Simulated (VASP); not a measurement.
SnS, 2 atoms in the cell. The structure is cubic, space group F-43m (No. 216). Conventional cell: a = 6.778 Å, b = 6.778 Å, c = 6.778 Å, α = 90.00°, β = 90.00°, γ = 90.00°. Around Sn (site symmetry -43m) lie 4 S at 2.94 Å. S (site symmetry -43m) has 4 Sn at 2.94 Å as nearest neighbours. Measurements of this composition are mostly on another form, of space group No. 62. The cell isn't the ideal one: functional LDA, strained and moved within the space group.

| Property | Result |
| --- | --- |
| Program | VASP 6.6.1 |
| Task | single point |
| Functional | LDA |
| Potentials or basis | VASP PAW LDA potentials, release 64 (Sn_d, S) |
| Cutoff | 520 eV |
| k mesh | 10 × 10 × 10 |
| Occupations | gaussian, width 0.05 eV |
| Spin | no spin polarisation |
| Dipole correction | no |
| Further INCAR settings | ALGO = Normal; EDIFF = 1e-07; NBANDS = 17 |

Potentials or basis: VASP PAW LDA potentials, release 64 (Sn_d, S).

Launch:

```bash
$ cat potpaw_LDA.64/Sn_d/POTCAR potpaw_LDA.64/S/POTCAR > POTCAR
$ mpirun -np 1 vasp_std > vasp.out
```

Hardware: 1 thread of Intel(R) Xeon(R) 6975P-C (Granite Rapids) (shared host).

Q: How long does it take, and how much memory?

A: Run time: 22 s on 1 thread of Intel(R) Xeon(R) 6975P-C (Granite Rapids), on a shared host, peak memory 0.2 GiB. Counts: scf iterations 14, k points 47.
